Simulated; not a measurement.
## B2W, one cell by several methods

```
B W
1.0
     3.02000   -0.01510   -0.01510
    -1.52308    2.62295   -0.00553
    -0.01525   -0.01525    3.05000
B W
2 1
Direct
  0.33333 0.66667 0.50000
  0.66667 0.33333 0.50000
  0.00000 0.00000 0.00000
```

Atom numbers follow the list: B1, B2, W3.

The cell comes from COD entry 1510851, which wasn't checked; take it as a given geometry. The listed cell was then made from it by scaling, straining or moving an atom.

No spin–orbit coupling, which matters for the heavy atoms here.

Methods: DFT, LDA, PAW with the program's default frozen-core files, scalar-relativistic; DFT, LDA, all-electron LAPW, scalar-relativistic.

For PAW: a Γ-centred 14×14×12 k mesh, Fermi–Dirac smearing of 0.05 eV, cutoff 420 eV, no spin polarisation; the PAW files were made with PBE, and the program remakes their frozen cores for this functional. LAPW targets a basis error of 0.5 meV/atom. The runs share mesh, smearing and spin set-up. Plane-wave (PAW) pressures include the program's estimate of the Pulay term.

Stress and pressure are positive in compression.

The change that made this cell: equal xy, yz and zx engineering shear strains of -1 %.

```
             quantity     PAW    LAPW
       pressure (GPa)   22.43   22.25
      stress xx (GPa)   16.92   16.76
      stress yy (GPa)   16.89   16.73
      stress zz (GPa)   33.49   33.25
      stress yz (GPa)    2.24    2.23
      stress xz (GPa)    2.24    2.23
      stress xy (GPa)    2.07    2.07
force on B1, x (eV/Å)  -0.024  -0.024
```

PAW's pressure differs from the LAPW value by +0.18 GPa.

Of two timed runs behind this (inputs of 3 atoms), the shorter took 16 s of wall time and the longer 4.3 min, on one thread of AMD EPYC 7R43 (Zen 3). Launch command: `dft run input.yaml --threads 1 --pin off --max-ram 4096MiB --backend cpu --events-out ev --progress --plain --runs-dir out`. The hosts were shared, and the program was a development build.
